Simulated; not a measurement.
SiO2:

```
Si O
1.0
     5.06052    0.00000    0.00000
    -2.53026    4.38254    0.00000
     0.00000    0.00000    5.54135
Si O
3 6
Direct
  0.50000 0.00000 0.00000
  0.50000 0.50000 0.66667
  0.00000 0.50000 0.33333
  0.20861 0.79139 0.16667
  0.20861 0.41721 0.50000
  0.41721 0.20861 0.83333
  0.79139 0.20861 0.16667
  0.79139 0.58279 0.50000
  0.58279 0.79139 0.83333
```

The cell comes from a database or a generator and needn't be the stable form of this composition.

Base run:

```yaml
Program: an electronic-structure code
Functional: r2SCAN
Potentials_or_basis: built-in PAW
Cutoff: 500 eV
Density_cutoff: 2000 eV
k_mesh: 6 × 6 × 5
Occupations: fermi-dirac, width 0.05 eV
Spin: no spin polarisation
```

Its results: band gap on the k mesh 6.30 eV, indirect (least direct gap 6.49 eV); pressure 0.1 GPa; largest force 0.031 eV/Å.

**Question.** After a change of settings the same cell gave: band gap on the k mesh 5.62 eV, indirect (least direct gap 5.82 eV); pressure 2.4 GPa; largest force 0.162 eV/Å. Which change was it?
A. functional from r2SCAN to PBEsol; cutoff from 500 eV to 420 eV; density cutoff from 2000 eV to 1680 eV
B. k mesh from 6 × 6 × 5 to 6 × 6 × 6; occupations from fermi-dirac, width 0.05 eV to fixed; potential files from those of the base run to others of the same set
C. functional from r2SCAN to LDA; cutoff from 500 eV to 420 eV; density cutoff from 2000 eV to 1680 eV

**Answer.** A.

r2SCAN gives the wider gap, since meta-GGAs in the generalised Kohn-Sham scheme recover part of the derivative discontinuity.

Caveats: the PAW data sets come from PBE, with cores solved anew for the run's functional, which leaves a small shift of forces and pressure.

Not every run made on this cell is shown here.

Run times: 6 timed runs behind this (inputs of 9 atoms) took 8.4 to 24 s of wall time each (median 15 s), on 2 to 4 threads of various AMD EPYC and Arm Neoverse processors, plus one NVIDIA H100 GPU for 2 of the runs. Among them: r2SCAN band structure (2 runs), 8.4 to 13 s each on 2 to 4 threads; LDA band structure, 14 s on 4 threads; PBEsol band structure, 15 s on 4 threads. This isn't a like-for-like benchmark. The hosts were shared, so the times are rough. The program was a development build.
